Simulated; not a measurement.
## Na₂Be₂O₃, one structure, two calculations

Cell: a computed structure from the Materials Project (it need not be an observed phase), taken as it stands.

Space group P2_1/c (No. 14); a = 4.9431, b = 5.3124, c = 5.3606 Å, β = 113.08°.

```
site  Wyckoff  site symmetry       x       y       z
  Na       4e              1  0.1897  0.3715  0.9280
  Be       4e              1  0.3290  0.6033  0.5689
  O9       2a             -1  0.0000  0.5000  0.5000
 O11       4e              1  0.4101  0.8544  0.7915
```

One atom of each set is listed.

First run. All values are calculated (DFT, PBE, plane waves and PAW, scalar-relativistic, 420 eV cutoff, Γ-centred 5×4×5 k-points, Fermi–Dirac smearing 0.02 eV), not measured.

| site | V_zz (10²¹ V/m²) | η |
| --- | --- | --- |
| Na | 2.26 | 0.74 |
| Be | 0.28 | 0.71 |
| O9 | 4.65 | 0.23 |
| O11 | -4.08 | 0.81 |

Second run. The same atoms and settings, except that the cutoff is 350 eV.

Q: Given the first result, estimate the second.

A: 

| site | V_zz | η | change of V_zz |
| --- | --- | --- | --- |
| Na | 2.27 | 0.74 | +0.01 |
| Be | 0.29 | 0.73 | +0.01 |
| O9 | 4.59 | 0.24 | -0.06 |
| O11 | -4.04 | 0.81 | +0.04 |

The largest change of V_zz is on O9, from 4.65 to 4.59. In per cent, |V_zz| changes by 0 on Na, -1 on O (all sites that start above 0.5).

Run times: of two timed runs behind this (inputs of 14 atoms), the shorter took 19 s of wall time and the longer 25 s, on one thread of Arm Neoverse V1. Launch command: `dft run input.yaml --threads 1 --pin off --max-ram 2560MiB --backend cpu --events-out ev --progress --plain --runs-dir out`. The hosts were shared, so the times are rough. The program was a development build.
